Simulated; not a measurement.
## Computed properties of BaO

```yaml
crystal:
  lattice:
    - [4.75922, 0.00000, 0.00000]
    - [0.00000, 4.75922, 0.00000]
    - [0.00000, 0.00000, 3.95136]
  atoms:
    - { symbol: Ba, position: [0.00000, 0.50000, 0.27246] }
    - { symbol: Ba, position: [0.50000, 0.00000, 0.72754] }
    - { symbol: O, position: [0.50000, 0.50000, 0.00000] }
    - { symbol: O, position: [0.00000, 0.00000, 0.00000] }
```

Atoms are numbered in the order listed.

The cell is the one relaxed in the Materials Project (mp-7487), not relaxed further here; entries there can be hypothetical.

No spin–orbit coupling, which matters for the heavy atoms here.

Levels of theory: DFT, LDA, all-electron LAPW, scalar-relativistic; DFT, LDA, PAW with the program's default frozen-core files, scalar-relativistic.

For LAPW: a Γ-centred 5×5×6 k mesh, Fermi–Dirac smearing of 0.02 eV, basis error target 0.5 meV/atom, no spin polarisation. PAW takes a cutoff of 420 eV at this cell (files made with PBE, cores remade for this functional). The runs share mesh, smearing and spin set-up. Values come from LAPW unless marked.

- Bader charges (from the PAW run): Ba1 +1.39, O3 -1.39 e
- Volume per atom: 22.37 Å³

Question: Smallest direct gap on the path: what does the calculation give?

Answer: 2.71 eV.

Question: Predict this quantity. Band gap.

Answer: 2.62 eV, indirect from the line M (0.5, 0.5, 0)–Γ to Γ.

Question: Löwdin charges (with 0.88 e of the cell spilling out of the atomic basis, so their sizes and signs hang on that basis): what does the calculation give?

Answer: Ba1 1.73, O3 -1.29 e.

Question: Predict this quantity. Pressure at this cell.

Answer: -7.05 GPa.

Question: Predict this quantity. Largest force.

Answer: 0.454 eV/Å on Ba1.

Question: Stress xx, yy, zz (compression positive): what does the calculation give?

Answer: -7.90, -7.90, -5.36 GPa.

Run times: of two timed runs behind this (inputs of 4 atoms), the shorter took 18 s of wall time and the longer 27 s, on one thread (processor not recorded). Launch command: `dft run input.yaml --threads 1 --pin off --max-ram 4096MiB --backend cpu --events-out ev --progress --plain --runs-dir out`. The program was a development build.
